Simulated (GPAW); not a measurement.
ZrTiN2:

```
Zr Ti N
1.0
     3.07216    0.00000    0.00000
     0.00000    3.07216    0.00000
     0.00000    0.00000    4.33742
Zr Ti N
1 1 2
Cartesian
  0.0000 0.0000 0.0000
  1.5361 1.5361 2.1687
  1.5361 1.5361 0.0000
  0.0000 0.0000 2.1687
```

The cell comes from a database or a generator and needn't be the stable form of this composition.

The cell isn't the ideal one: volume scaled by 0.92.

- Program: GPAW 26.7.0
- Task: relaxation of cell and atoms
- Functional: RPBE
- Dispersion: D4
- Potentials or basis: the program's PAW data sets (release 1.2.1) made for this functional
- Cutoff: 800 eV
- Basis: pw
- k mesh: 8 × 8 × 6
- Occupations: fermi-dirac, width 0.1 eV
- Spin: no spin polarisation

At the start: pressure 11.5 GPa; volume 10.23 Å³/atom.

**Question.** How do energy, volume and symmetry change on relaxing?

**Answer.** Over 4 steps the energy falls by 16.8 meV/atom and the volume is 10.66 Å³/atom (+4.2 %); space group P4/mmm (No. 123, to 0.05 Å).

Step by step:
```tsv
step	energy change (eV)	largest force (eV/Å)	pressure (GPa)	volume (Å³)
1	0.0000	0.0000	11.55	40.94
2	-0.0226	0.0000	9.17	41.26
3	-0.0668	0.0000	0.36	42.59
4	-0.0672	0.0000	0.01	42.65
```

Final structure:
```
CELL_PARAMETERS angstrom
3.11349 0.00000 0.00000
0.00000 3.11349 0.00000
0.00000 0.00000 4.39953
ATOMIC_POSITIONS crystal
Zr 0.00000 0.00000 0.00000
Ti 0.50000 0.50000 0.50000
N 0.50000 0.50000 0.00000
N 0.00000 0.00000 0.50000
```

Caveat: the real-space grid changes only in steps as the cell moves; pairwise dispersion overbinds metals, which lowers pressure and volume.

Time and hardware: the RPBE+D4 cell relaxation behind this (4 atoms in its input) took 6.5 min of wall time on one thread of Arm Neoverse V1. The host was shared, so the time is rough.
